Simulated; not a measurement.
A plane-wave DFT run (scalar-relativistic PAW potentials unless the input names others): input and command.

```yaml
crystal:
  lattice:
    - [3.884564577, 0.0, 0.0]
    - [0.0, 3.884564577, 0.0]
    - [0.0, 0.0, 4.5601410252]
  atoms:
    - { symbol: Cu, position: [0.25, 0.25, 0.25] }
    - { symbol: Cu, position: [0.25, 0.75, 0.75] }
    - { symbol: Cu, position: [0.75, 0.75, 0.25] }
    - { symbol: Cu, position: [0.75, 0.25, 0.75] }
    - { symbol: O, position: [0.0, 0.0, 0.0] }
    - { symbol: O, position: [0.5, 0.5, 0.5] }
basis:
  ecutwfc: 420
kpoints:
  mp_grid: { grid: [8, 8, 8] }
hamiltonian:
  xc: pbesol
  pseudopotentials: { kind: nc }
scf:
  occupations: { method: gaussian, width: 0.05 }
  max_iter: 100
output:
  forces: true
  eigenvalues: true
  stress: true
magnetization:
  spin_polarized: true
  spin_orbit: true
```

```bash
dft run input.yaml --threads 2 --pin off --max-ram 5120MiB --backend cpu --events-out ev --progress --plain --runs-dir out
```

Task: What will the program do with this input?

Result: The program refuses it, because of spin-orbit coupling on scalar files and without noncollinear: true (magnetization: not typed → {"spin_polarized": true, "spin_orbit": true}; hamiltonian.pseudopotentials: not typed → {"kind": "nc"}). Without those keys it is accepted.

Abridged log:
```
Error: 2 input errors — fix all and re-run
  1. inconsistent input (magnetization.spin_orbit, magnetization.noncollinear): true requires noncollinear: true — spin–orbit coupling acts on 2-spinor wavefunctions; set both flags
  2. inconsistent input (magnetization.spin_orbit, hamiltonian.pseudopotentials.kind): true requires a fully-relativistic hamiltonian.pseudopotentials.kind (nc_fr or paw_fr), or kind: all_electron without datasets and paw, which then solves Dirac's equation on LAPW. paw_fr resolves this project's PAW files (source: dft) by j as it reads them
```